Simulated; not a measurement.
**TiRh: the effect of functional**

Crystal: TiRh.

```
Rh Ti
1.0
     3.11520    0.00000    0.00000
     0.00000    3.11520    0.00000
     0.00000    0.00000    3.11520
Rh Ti
1 1
Direct
  0.00000 0.00000 0.00000
  0.50000 0.50000 0.50000
```

The cell comes from a database or a generator and needn't be the stable form of this composition.

Alike in all runs:

| Property | Result |
| --- | --- |
| Program | unnamed code |
| Task | band structure |
| Potentials or basis | all-electron LAPW, scalar-relativistic |
| Basis error allowed | 0.001 eV/atom |
| k mesh | 9 × 9 × 9 |
| Occupations | fermi-dirac, width 0.05 eV |
| Spin | no spin polarisation |

```csv
functional,cutoff,pressure (GPa)
PBE,263 eV (chosen from the basis error),-0.9
LDA,262 eV (chosen from the basis error),-13.1
PBEsol,263 eV (chosen from the basis error),?
```

Task: What does the run with functional PBEsol give?

Result: Pressure -8.0 GPa.

Wall time of the runs with 2 atoms in the input: PBEsol band structure, 11 s; LDA band structure, 11 s; PBE band structure, 11 s. They ran on one thread of Intel Xeon at 2.7 GHz. This isn't a like-for-like benchmark. The hosts were shared, and the program was a development build.
